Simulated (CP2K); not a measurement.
# NbRu in CP2K: work function with PBE

Aim: the work function of NbRu with PBE.

All numbers are computed with CP2K 2026.2; they aren't measurements. Logs are shortened: lines on timing, memory, paths and dates and some standing lists are left out, and cuts for length are marked.

## (1) The cell of the first run

The cell holds a slab with vacuum, 8 atoms: a = 3.000 Å, b = 3.000 Å, c = 26.830 Å, α = 90.00°, β = 90.00°, γ = 90.00°.

## (2) Work function, PBE (the (0 0 1) slab of NbRu, cut from the database cell, not relaxed)

Contents of nbru_workfunction.inp:

```
&GLOBAL
  PROJECT nbru_workfunction
  RUN_TYPE ENERGY_FORCE
  PRINT_LEVEL LOW
&END GLOBAL
&FORCE_EVAL
  METHOD QS
  &DFT
    BASIS_SET_FILE_NAME BASIS_MOLOPT_UZH
    POTENTIAL_FILE_NAME POTENTIAL_UZH
    &MGRID
      CUTOFF 450
      REL_CUTOFF 60
      NGRIDS 5
    &END MGRID
    &QS
      METHOD GPW
      EPS_DEFAULT 1.0E-10
    &END QS
    &KPOINTS
      SCHEME MONKHORST-PACK 9 9 1
      GAMMA_CENTERED T
      SYMMETRY T
      SYMMETRY_BACKEND SPGLIB
    &END KPOINTS
    &SCF
      SCF_GUESS ATOMIC
      EPS_SCF 1.0E-6
      MAX_SCF 100
      ADDED_MOS 46
      CHOLESKY OFF
      EPS_EIGVAL 1.0E-7
      &DIAGONALIZATION ON
        ALGORITHM STANDARD
      &END DIAGONALIZATION
      &MIXING ON
        METHOD BROYDEN_MIXING
        ALPHA 0.2
        BETA 1.5
        NBUFFER 8
      &END MIXING
      &SMEAR ON
        METHOD FERMI_DIRAC
        ELECTRONIC_TEMPERATURE [K] 580.226
      &END SMEAR
    &END SCF
    &XC
      &XC_FUNCTIONAL
        &GGA_X_PBE
        &END GGA_X_PBE
        &GGA_C_PBE
        &END GGA_C_PBE
      &END XC_FUNCTIONAL
    &END XC
    &PRINT
      &KPOINTS ON
      &END KPOINTS
      &MULLIKEN ON
      &END MULLIKEN
      &MO ON
        ENERGIES T
        OCCUPATION_NUMBERS T
        &EACH
          QS_SCF 0
        &END EACH
        ADD_LAST NUMERIC
      &END MO
      &LOWDIN ON
      &END LOWDIN
      &HIRSHFELD ON
        SHAPE_FUNCTION DENSITY
      &END HIRSHFELD
      &E_DENSITY_CUBE ON
        STRIDE 1
      &END E_DENSITY_CUBE
      &V_HARTREE_CUBE ON
        STRIDE 1
      &END V_HARTREE_CUBE
      &ELF_CUBE ON
        STRIDE 1
      &END ELF_CUBE
    &END PRINT
  &END DFT
  &SUBSYS
    &CELL
      ABC 3.0000000000 3.0000000000 26.8300000000
      ALPHA_BETA_GAMMA 90.0000000000 90.0000000000 90.0000000000
      PERIODIC XYZ
    &END CELL
    &COORD
      Ru  1.5000000000 1.5000000000 7.5000000000
      Nb  0.0000000000 0.0000000000 9.1900000000
      Ru  1.5000000000 1.5000000000 10.8800000000
      Nb  0.0000000000 0.0000000000 12.5700000000
      Ru  1.5000000000 1.5000000000 14.2600000000
      Nb  0.0000000000 0.0000000000 15.9500000000
      Ru  1.5000000000 1.5000000000 17.6400000000
      Nb  0.0000000000 0.0000000000 19.3300000000
    &END COORD
    &KIND Ru
      BASIS_SET TZVP-MOLOPT-PBE-GTH-q16
      POTENTIAL GTH-PBE-q16
    &END KIND
    &KIND Nb
      BASIS_SET TZVP-MOLOPT-PBE-GTH-q13
      POTENTIAL GTH-PBE-q13
    &END KIND
    &PRINT
      &ATOMIC_COORDINATES ON
      &END ATOMIC_COORDINATES
      &CELL ON
      &END CELL
    &END PRINT
  &END SUBSYS
  &PRINT
    &FORCES ON
    &END FORCES
  &END PRINT
&END FORCE_EVAL
```

Potentials or basis: POTENTIAL_UZH Ru GTH-PBE-q16, Nb GTH-PBE-q13; TZVP-MOLOPT-PBE-GTH basis.

Command:

```sh
OMP_NUM_THREADS=1 mpirun -n 2 cp2k.psmp -i nbru_workfunction.inp -o nbru_workfunction.out
```

nbru_workfunction.out:

```text

 CP2K| version string:                                       CP2K version 2026.2
 CP2K| Input file name                                     nbru_workfunction.inp

 GLOBAL| Force Environment number                                              1
 GLOBAL| Basis set file name                                    BASIS_MOLOPT_UZH
 GLOBAL| Potential file name                                       POTENTIAL_UZH
 GLOBAL| MM Potential file name                                     MM_POTENTIAL
 GLOBAL| Coordinate file name                                      __STD_INPUT__
 GLOBAL| Method name                                                        CP2K
 GLOBAL| Project name                                          nbru_workfunction
 GLOBAL| Run type                                                   ENERGY_FORCE
 GLOBAL| FFT library                                                       FFTW3
 GLOBAL| Diagonalization library                                       ScaLAPACK
 GLOBAL| Cholesky decomposition library                                ScaLAPACK
 GLOBAL| DGEMM library                                                      BLAS
 GLOBAL| Direct generalized diagonalization requested                          F
 GLOBAL| Matrix multiplication library                                 ScaLAPACK
 GLOBAL| Global print level                                                  LOW
 GLOBAL| Total number of message passing processes                             2
 GLOBAL| Number of threads for this process                                    1
 GLOBAL| CPU model name                                                  UNKNOWN

 CELL| Volume [angstrom^3]:                                           241.470000
 CELL| Vector a [angstrom]:       3.000     0.000     0.000   |a| =     3.000000
 CELL| Vector b [angstrom]:       0.000     3.000     0.000   |b| =     3.000000
 CELL| Vector c [angstrom]:       0.000     0.000    26.830   |c| =    26.830000
 CELL| Angle (b,c), alpha [degree]:                                    90.000000
 CELL| Angle (a,c), beta  [degree]:                                    90.000000
 CELL| Angle (a,b), gamma [degree]:                                    90.000000
 CELL| Numerically orthorhombic:                                             YES
 CELL| Periodicity                                                           XYZ

 CELL_REF| Volume [angstrom^3]:                                       241.470000
 CELL_REF| Vector a [angstrom     3.000     0.000     0.000   |a| =     3.000000
 CELL_REF| Vector b [angstrom     0.000     3.000     0.000   |b| =     3.000000
 CELL_REF| Vector c [angstrom     0.000     0.000    26.830   |c| =    26.830000
 CELL_REF| Angle (b,c), alpha [degree]:                                90.000000
 CELL_REF| Angle (a,c), beta  [degree]:                                90.000000
 CELL_REF| Angle (a,b), gamma [degree]:                                90.000000
 CELL_REF| Numerically orthorhombic:                                         YES
 CELL_REF| Periodicity                                                       XYZ

[... 9 lines left out ...]

  Total number of            - Atomic kinds:                                   2
                             - Atoms:                                          8
                             - Shell sets:                                     8
                             - Shells:                                        88
                             - Primitive Cartesian functions:                 52
                             - Cartesian basis functions:                    328
                             - Spherical basis functions:                    280

  Maximum angular momentum of- Orbital basis functions:                        3
                             - Local part of the GTH pseudopotential:          2
                             - Non-local part of the GTH pseudopotential:      4

 MODULE QUICKSTEP: ATOMIC COORDINATES IN ANGSTROM

   Atom Kind Element         X             Y             Z       Z(eff)     Mass
      1    1 Ru   44      1.500000      1.500000      7.500000  16.0000 101.0700
      2    2 Nb   41      0.000000      0.000000      9.190000  13.0000  92.9064
      3    1 Ru   44      1.500000      1.500000     10.880000  16.0000 101.0700
      4    2 Nb   41      0.000000      0.000000     12.570000  13.0000  92.9064
      5    1 Ru   44      1.500000      1.500000     14.260000  16.0000 101.0700
      6    2 Nb   41      0.000000      0.000000     15.950000  13.0000  92.9064
      7    1 Ru   44      1.500000      1.500000     17.640000  16.0000 101.0700
      8    2 Nb   41      0.000000      0.000000     19.330000  13.0000  92.9064

 SCF PARAMETERS         Density guess:                                    ATOMIC
[... 66 lines left out ...]
     1 NoMix/Diag. 0.20E+00    3.2     0.77639258      -605.8106012310 -6.06E+02
     2 Broy./Diag. 0.20E+00    3.4     0.53486275      -609.9158993747 -4.11E+00
     3 Broy./Diag. 0.20E+00    3.5     0.45394874      -610.8684994393 -9.53E-01
     4 Broy./Diag. 0.20E+00    3.5     0.21309165      -608.8913852267  1.98E+00
     5 Broy./Diag. 0.20E+00    3.5     0.12892206      -606.5181070148  2.37E+00
     6 Broy./Diag. 0.20E+00    3.5     0.12543624      -604.4400981656  2.08E+00
     7 Broy./Diag. 0.20E+00    3.5     0.06033992      -603.0964246365  1.34E+00
     8 Broy./Diag. 0.20E+00    3.5     0.09015914      -603.1415671407 -4.51E-02
     9 Broy./Diag. 0.20E+00    3.5     0.05869094      -602.7728817134  3.69E-01
    10 Broy./Diag. 0.20E+00    3.5     0.01067268      -603.1249114778 -3.52E-01
    11 Broy./Diag. 0.20E+00    3.5     0.00822082      -603.2303768287 -1.05E-01
[... 27 lines left out ...]
    39 Broy./Diag. 0.20E+00    3.5     0.00000509      -603.2338510788  1.42E-05
    40 Broy./Diag. 0.20E+00    3.5     0.00000237      -603.2338350957  1.60E-05
    41 Broy./Diag. 0.20E+00    3.5     0.00000293      -603.2338031475  3.19E-05
    42 Broy./Diag. 0.20E+00    3.5     0.00000294      -603.2337829225  2.02E-05
    43 Broy./Diag. 0.20E+00    3.5     0.00000354      -603.2337923094 -9.39E-06
    44 Broy./Diag. 0.20E+00    3.5     0.00000251      -603.2338233559 -3.10E-05
    45 Broy./Diag. 0.20E+00    3.5     0.00000248      -603.2338169709  6.39E-06
    46 Broy./Diag. 0.20E+00    3.5     0.00000235      -603.2338062440  1.07E-05
    47 Broy./Diag. 0.20E+00    3.5     0.00000188      -603.2338044022  1.84E-06
    48 Broy./Diag. 0.20E+00    3.5     0.00000078      -603.2337965137  7.89E-06

  *** SCF run converged in    48 steps ***

  Electronic density on regular grids:       -115.9999999997        0.0000000003
  Core density on regular grids:              115.9999999939       -0.0000000061
  Total charge density on r-space grids:       -0.0000000058
  Total charge density g-space grids:          -0.0000000058

  Overlap energy of the core charge distribution:               0.00000000000027
  Self energy of the core charge distribution:              -1098.90230346551311
  Core Hamiltonian energy:                                    254.91062142278955
  Hartree energy:                                             308.47758662216677
  Exchange-correlation energy:                                -67.71599700352384
  Electronic entropic energy:                                  -0.00370409465814
  Fermi energy:                                                 0.24300147258628

  Total energy:                                              -603.23379651373250
  Total energy (extrapolated to T->0):                       -603.23194446640343

 MO| EIGENVALUES AND OCCUPATION NUMBERS FOR K POINT 1
 MO|
 MO|  Index      Eigenvalue [a.u.]        Eigenvalue [eV]             Occupation
 MO|      1              -2.434200             -66.237941               2.000000
 MO|      2              -2.429037             -66.097461               2.000000
 MO|      3              -2.426509             -66.028665               2.000000
 MO|      4              -2.398813             -65.275021               2.000000
 MO|      5              -1.782803             -48.512525               2.000000
 MO|      6              -1.781174             -48.468201               2.000000
[... 1526 lines left out ...]
 MO|    103               0.956264              26.021260               0.000000
 MO|    104               0.958539              26.083165               0.000000
 MO| Sum:                                                             120.352114
 MO| E(Fermi):            0.243001 a.u.          6.612406 eV

 [... the levels of further k-points ...]

 The electron density is written in Cube    file format to the file:

 nbru_workfunction-ELECTRON_DENSITY-1_0.cube

 !-----------------------------------------------------------------------------!
                     Mulliken Population Analysis

 #  Atom  Element  Kind  Atomic population                           Net charge
       1     Ru       1         16.145359                             -0.145359
       2     Nb       2         12.591164                              0.408836
       3     Ru       1         16.506762                             -0.506762
       4     Nb       2         12.511240                              0.488760
       5     Ru       1         16.489667                             -0.489667
       6     Nb       2         12.522345                              0.477655
       7     Ru       1         16.563272                             -0.563272
       8     Nb       2         12.670192                              0.329808
 # Total charge                            116.000000                 -0.000000

 !-----------------------------------------------------------------------------!

 !-----------------------------------------------------------------------------!
                           Hirshfeld Charges

  #Atom  Element  Kind  Ref Charge     Population                    Net charge
      1       Ru     1      16.000         16.067                        -0.067
      2       Nb     2      13.000         12.880                         0.120
      3       Ru     1      16.000         16.113                        -0.113
      4       Nb     2      13.000         12.884                         0.116
      5       Ru     1      16.000         16.115                        -0.115
      6       Nb     2      13.000         12.887                         0.113
      7       Ru     1      16.000         16.117                        -0.117
      8       Nb     2      13.000         12.938                         0.062

  Total Charge                                                            0.000
 !-----------------------------------------------------------------------------!

 LOWDIN POPULATION ANALYSIS

 #  Atom  Element  Kind  Atomic population                           Net charge
       1     Ru       1         15.923794                              0.076206
       2     Nb       2         13.061061                             -0.061061
       3     Ru       1         16.008786                             -0.008786
       4     Nb       2         13.014117                             -0.014117
       5     Ru       1         15.990443                              0.009557
       6     Nb       2         13.032320                             -0.032320
       7     Ru       1         16.108099                             -0.108099
       8     Nb       2         12.861380                              0.138620
 # Total charge                            116.000000                 -0.000000

               ----- ELF is computed on the real space grid -----

 ELF is written in Cube    file format to the file:

 nbru_workfunction-ELF_S1-1_0.cube

 ENERGY| Total FORCE_EVAL ( QS ) energy [hartree]           -603.233797935897769

 FORCES| Atomic forces [hartree/bohr]
 FORCES|   Atom     x               y               z               |f|
 FORCES|      1  1.53871263E-09  1.53733626E-09  2.75775088E-02   2.75775088E-02
 FORCES|      2 -3.02244506E-10 -2.97354677E-10 -4.30708974E-02   4.30708974E-02
 FORCES|      3  1.81390046E-09  1.80670280E-09  1.64093699E-03   1.64093699E-03
 FORCES|      4 -3.21719689E-10 -3.15442548E-10 -7.03795177E-03   7.03795177E-03
 FORCES|      5  1.45885812E-09  1.45382242E-09  7.53294901E-03   7.53294901E-03
 FORCES|      6 -3.69578918E-10 -3.64225119E-10  1.60767105E-03   1.60767105E-03
 FORCES|      7  1.49337387E-09  1.48861133E-09  6.80569170E-03   6.80569170E-03
 FORCES|      8 -2.60455364E-10 -2.58427532E-10  4.77765255E-03   4.77765255E-03
 FORCES| Sum     5.05084660E-09  5.05102293E-09 -1.66439047E-04
 FORCES| Total atomic force                                       1.66439047E-04
```

Wall time 3.1 min (2 MPI ranks of Arm Neoverse V2, shared host).

Results:

- Free energy: -16414.8264 eV
- Largest force: 2.215 eV/Å
- Band gap on the k mesh: none (metal or under the smearing width)
- Mulliken charges: Ru -0.15, -0.51, -0.49, -0.56; Nb +0.41, +0.49, +0.48, +0.33 e
- Hirshfeld charges: Ru -0.07, -0.11, -0.12; Nb +0.12, +0.11, +0.06 e
- Work function: 4.56 eV
- Work function of the upper face: 4.56 eV
- Work function of the lower face: 4.54 eV

Forces in eV/Å, atoms in the order of the input:
```
Ru   0.000  0.000  1.418
Nb   0.000  0.000 -2.215
Ru   0.000  0.000  0.084
Nb   0.000  0.000 -0.362
Ru   0.000  0.000  0.387
Nb   0.000  0.000  0.083
Ru   0.000  0.000  0.350
Nb   0.000  0.000  0.246
```

Levels at points of the mesh, in eV from the Fermi level:
```tsv
k point	band 55	band 56	band 57	band 58	band 59	band 60	band 61	band 62	band 63	band 64
(0.00, 0.00, 0.00)	-0.77	-0.77	-0.74	-0.50	-0.34	-0.08	0.10	0.25	0.86	0.98
```

Caveat: Mulliken charges move with the basis; the basis of atomic orbitals isn't converged, which shifts pressures, moduli and gaps.
